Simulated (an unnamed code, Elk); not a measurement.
Volume dependence in AgCl by APW+lo

```
CELL_PARAMETERS angstrom
0.00000 2.77315 2.77315
2.77315 0.00000 2.77315
2.77315 2.77315 0.00000
ATOMIC_POSITIONS crystal
Ag 0.50000 0.50000 0.50000
Cl 0.00000 0.00000 0.00000
```

Atom numbers follow the list: Ag1, Cl2.

The cell is COD entry 9011666, as deposited and not checked against the literature; nothing was relaxed.

All numbers below come from DFT, PBE, all-electron APW+lo, Dirac cores, scalar-relativistic bands (Elk 11.2.3 with local patches).

Sampling and basis: a Γ-centred 9×9×9 k mesh, Fermi–Dirac smearing of 0.0136 eV, R·Kmax = 8 on the mean sphere radius, lmax = 10, no spin polarisation; local orbitals for empty d or f shells were added to the species files; the unnamed code's LAPW agrees with Elk's plain run of this crystal within 0.15 eV in the gap (where the two part, Elk's levels and gaps are left out).

Sphere radii are held at Ag 2.60, Cl 2.20 bohr in all runs.

```csv
run,gap on the k mesh (eV),sphere charge Ag1 (e),sphere charge Cl2 (e)
V/V(cell) = 0.94,0.96,45.832,15.667
V/V(cell) = 0.96,0.96,45.813,15.658
V/V(cell) = 0.98,0.96,45.796,15.650
V/V(cell) = 0.99,0.96,45.788,15.646
V/V(cell) = 1,0.96,45.780,15.643
V/V(cell) = 1.01,0.96,45.773,15.639
V/V(cell) = 1.02,0.96,45.765,15.636
V/V(cell) = 1.04,0.97,45.752,15.629
V/V(cell) = 1.06,0.98,45.739,15.624
```

Wall times with 2 atoms in the input: unnamed code, 11 s. They ran on one thread of various Arm Neoverse and Intel Xeon processors. Each time covers all that its run computed. The hosts were shared, so the times are rough. The unnamed code was a development build.
